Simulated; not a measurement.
The system is AlAs.

```xyz
2
Lattice="0.0000 2.6485 2.6485 2.6485 0.0000 2.6485 2.6485 2.6485 0.0000" Properties=species:S:1:pos:R:3 pbc="T T T"
As    0.0000    0.0000    0.0000
Al    2.6485    2.6485    2.6485
```

Measurements of this composition are mostly on another form, of space group No. 216.

Base run:

| Quantity | Value |
| --- | --- |
| Program | unnamed code |
| Functional | PBE |
| Potentials or basis | all-electron LAPW, scalar-relativistic |
| Cutoff | 208 eV (chosen from the basis error) |
| Basis error allowed | 0.001 eV/atom |
| k mesh | 9 × 9 × 9 |
| Occupations | fermi-dirac, width 0.05 eV |
| Spin | no spin polarisation |

Its results: pressure 0.2 GPa.

Problem. The run is repeated on the same cell with these changes: functional from PBE to PBEsol. What comes out?

Solution. Pressure -2.4 GPa.

PBEsol binds more tightly than PBE, so the same cell stands under less pressure.

Wall times with 2 atoms in the input: PBE band structure, 9 s; PBEsol band structure, 9.6 s. They ran on one thread of Arm Neoverse V1. Each time covers all that its run computed. The hosts were shared, and the program was a development build.
